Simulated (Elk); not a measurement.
Set up this calculation in Elk 11.2.3 (patched build), as the native input.

| Quantity | Value |
| --- | --- |
| Task | band structure |
| Functional | PBEsol |
| Potentials or basis | APW+lo |
| rgkmax | 8 |
| k mesh | 7 × 7 × 7 |
| Occupations | fermi-dirac, width 0.05 eV |
| Spin | no spin polarisation |
| Band path | G-L-B1 |
| tasks | [0, 21] |
| Muffin-tin radii | Bi 2.8, Tl 2.8, Te 2.6 bohr |
| gmaxvr | 14 |
| lmaxapw | 10 |
| lmaxo | 10 |
| nrmtscf | 1.5 |
| nempty | 8 |
| epspot | 1e-06 |
| epsengy | 1e-05 |
| maxscl | 120 |
| tforce | yes |

Crystal: TlBiTe2.

```xyz
4
Lattice="2.2633 1.3067 7.7059 -2.2633 1.3067 7.7059 0.0000 -2.6135 7.7059" Properties=species:S:1:pos:R:3 pbc="T T T"
Bi    0.0000    0.0000   11.5588
Tl    0.0000    0.0000    0.0000
Te    0.0000    0.0000    5.7794
Te    0.0000    0.0000   17.3382
```

These files were run (other wordings do the same):

elk.in

```
tasks
  0
  21

xctype
  22

rgkmax
  8.0

gmaxvr
  14.0

lmaxapw
  10

lmaxo
  10

nrmtscf
  1.5

nempty
  8

epspot
  1e-06

epsengy
  1e-05

maxscl
  120

stype
  3

swidth
  0.001837466

tforce
  .true.

plot1d
  3 80
  0.0 0.0 0.0
  0.5 0.0 0.0
  0.5 0.1858374287 -0.1858374287

sppath
  './'

avec
  4.27707542401 2.46937064744 14.56199789547
  -4.27707542401 2.46937064744 14.56199789547
  0.00000000000 -4.93874129470 14.56199789547

atoms
  3
  'Bi.in'
  1
  0.5000000000 0.5000000000 0.5000000000   0.000 0.000 0.000
  'Tl.in'
  1
  0.0000000000 0.0000000000 0.0000000000   0.000 0.000 0.000
  'Te.in'
  2
  0.2500000000 0.2500000000 0.2500000000   0.000 0.000 0.000
  0.7500000000 0.7500000000 0.7500000000   0.000 0.000 0.000

ngridk
  7 7 7
```

Bi.in

```
 'Bi'                                       : spsymb
 'bismuth'                                  : spname
  -83.0000                                  : spzn
   380947.9285                              : spmass
  0.219529E-06    2.8000    49.7254    700    : rminsp, rmt, rmaxsp, nrmt
  24                                        : nstsp
   1   0   1   2.00000  T                   : nsp, lsp, ksp, occsp, spcore
   2   0   1   2.00000  T
   2   1   1   2.00000  T
   2   1   2   4.00000  T
   3   0   1   2.00000  T
   3   1   1   2.00000  T
   3   1   2   4.00000  T
   3   2   2   4.00000  T
   3   2   3   6.00000  T
   4   0   1   2.00000  T
   4   1   1   2.00000  T
   4   1   2   4.00000  T
   4   2   2   4.00000  T
   4   2   3   6.00000  T
   4   3   3   6.00000  T
   4   3   4   8.00000  T
   5   0   1   2.00000  T
   5   1   1   2.00000  T
   5   1   2   4.00000  T
   5   2   2   4.00000  F
   5   2   3   6.00000  F
   6   0   1   2.00000  F
   6   1   1   1.00000  F
   6   1   2   2.00000  F
   1                                        : apword
    0.1500   0  F                           : apwe0, apwdm, apwve
   0                                        : nlx
   5                                        : nlorb
   0   2                                    : lorbl, lorbord
    0.1500   0  F                           : lorbe0, lorbdm, lorbve
    0.1500   1  F
   1   2                                    : lorbl, lorbord
    0.1500   0  F                           : lorbe0, lorbdm, lorbve
    0.1500   1  F
   2   2                                    : lorbl, lorbord
    0.1500   0  F                           : lorbe0, lorbdm, lorbve
    0.1500   1  F
   2   2                                    : lorbl, lorbord
    0.1500   0  F                           : lorbe0, lorbdm, lorbve
   -0.9498   0  T
   0   2                                    : lorbl, lorbord
    0.1500   0  F                           : lorbe0, lorbdm, lorbve
   -0.5393   0  T
```

Tl.in

```
 'Tl'                                       : spsymb
 'thallium'                                 : spname
  -81.0000                                  : spzn
   372567.9643                              : spmass
  0.222222E-06    2.8000    52.0168    700    : rminsp, rmt, rmaxsp, nrmt
  23                                        : nstsp
   1   0   1   2.00000  T                   : nsp, lsp, ksp, occsp, spcore
   2   0   1   2.00000  T
   2   1   1   2.00000  T
   2   1   2   4.00000  T
   3   0   1   2.00000  T
   3   1   1   2.00000  T
   3   1   2   4.00000  T
   3   2   2   4.00000  T
   3   2   3   6.00000  T
   4   0   1   2.00000  T
   4   1   1   2.00000  T
   4   1   2   4.00000  T
   4   2   2   4.00000  T
   4   2   3   6.00000  T
   4   3   3   6.00000  T
   4   3   4   8.00000  T
   5   0   1   2.00000  T
   5   1   1   2.00000  F
   5   1   2   4.00000  F
   5   2   2   4.00000  F
   5   2   3   6.00000  F
   6   0   1   2.00000  F
   6   1   1   1.00000  F
   1                                        : apword
    0.1500   0  F                           : apwe0, apwdm, apwve
   0                                        : nlx
   5                                        : nlorb
   0   2                                    : lorbl, lorbord
    0.1500   0  F                           : lorbe0, lorbdm, lorbve
    0.1500   1  F
   1   2                                    : lorbl, lorbord
    0.1500   0  F                           : lorbe0, lorbdm, lorbve
    0.1500   1  F
   2   2                                    : lorbl, lorbord
    0.1500   0  F                           : lorbe0, lorbdm, lorbve
    0.1500   1  F
   1   2                                    : lorbl, lorbord
    0.1500   0  F                           : lorbe0, lorbdm, lorbve
   -2.5798   0  T
   2   2                                    : lorbl, lorbord
    0.1500   0  F                           : lorbe0, lorbdm, lorbve
   -0.5217   0  T
```

Te.in

```
 'Te'                                       : spsymb
 'tellurium'                                : spname
  -52.0000                                  : spzn
   232600.5708                              : spmass
  0.277350E-06    2.6000    40.9670    600    : rminsp, rmt, rmaxsp, nrmt
  17                                        : nstsp
   1   0   1   2.00000  T                   : nsp, lsp, ksp, occsp, spcore
   2   0   1   2.00000  T
   2   1   1   2.00000  T
   2   1   2   4.00000  T
   3   0   1   2.00000  T
   3   1   1   2.00000  T
   3   1   2   4.00000  T
   3   2   2   4.00000  T
   3   2   3   6.00000  T
   4   0   1   2.00000  T
   4   1   1   2.00000  T
   4   1   2   4.00000  T
   4   2   2   4.00000  F
   4   2   3   6.00000  F
   5   0   1   2.00000  F
   5   1   1   2.00000  F
   5   1   2   2.00000  F
   1                                        : apword
    0.1500   0  F                           : apwe0, apwdm, apwve
   0                                        : nlx
   5                                        : nlorb
   0   2                                    : lorbl, lorbord
    0.1500   0  F                           : lorbe0, lorbdm, lorbve
    0.1500   1  F
   1   2                                    : lorbl, lorbord
    0.1500   0  F                           : lorbe0, lorbdm, lorbve
    0.1500   1  F
   2   2                                    : lorbl, lorbord
    0.1500   0  F                           : lorbe0, lorbdm, lorbve
    0.1500   1  F
   2   2                                    : lorbl, lorbord
    0.1500   0  F                           : lorbe0, lorbdm, lorbve
   -1.5022   0  T
   0   2                                    : lorbl, lorbord
    0.1500   0  F                           : lorbe0, lorbdm, lorbve
   -0.5594   0  T
```

Potentials or basis: APW+lo.

Command:

```bash
$ OMP_NUM_THREADS=4 elk
```

Results of the run:

| Property | Result |
| --- | --- |
| Largest force | 0.780 eV/Å |
| Band gap on the k mesh | 0.27 eV, direct |
| Band gap along the path | 0.27 eV, direct |

Caveat: spin-orbit coupling is left out, which as a rule narrows the gap of such compounds by several tenths of an eV; the cell's inner coordinates are idealised or old, which leaves forces on the atoms; forces at this basis size can be off by some per cent; some core charge leaks from the spheres.

It took 99 s on 4 threads of Arm Neoverse V1, on a shared host, peak memory 0.54 GiB.
